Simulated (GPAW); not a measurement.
Crystal: MgTe.

```xyz
4
Lattice="4.5200 0.0000 0.0000 -2.2600 3.9144 0.0000 0.0000 0.0000 7.3300" Properties=species:S:1:pos:R:3 pbc="T T T"
Te    2.2600    1.3048    6.4870
Te    0.0000    2.6096    2.8220
Mg    2.2600    1.3048    3.6650
Mg    0.0000    2.6096    0.0000
```

Base run:

| Quantity | Value |
| --- | --- |
| Program | GPAW 26.7.0 |
| Functional | LDA |
| Potentials or basis | the program's PAW data sets (release 1.2.1) made for this functional |
| Cutoff | 800 eV |
| Basis | pw |
| k mesh | 7 × 7 × 4 |
| Occupations | fermi-dirac, width 0.05 eV |
| Spin | no spin polarisation |

Its results: band gap on the k mesh 2.33 eV, direct; pressure -0.1 GPa; largest force 0.220 eV/Å.

**Question.** The run is repeated on the same cell with these changes: functional from LDA to PBE; potentials or basis from the program's PAW data sets (release 1.2.1) made for this functional to GPAW PAW data sets (gpaw-data 1.2.1). What comes out?

**Answer.** Band gap on the k mesh 2.57 eV, direct; pressure 2.4 GPa; largest force 0.235 eV/Å.

Caveats: spin-orbit coupling is left out, which moves the levels of the heavy elements.

Wall time of the runs with 4 atoms in the input: LDA band structure, 5.8 min; PBE band structure, 6.4 min. They ran on one thread of Arm Neoverse V2. Each time covers all that its run computed. The hosts were shared, so the times are rough.
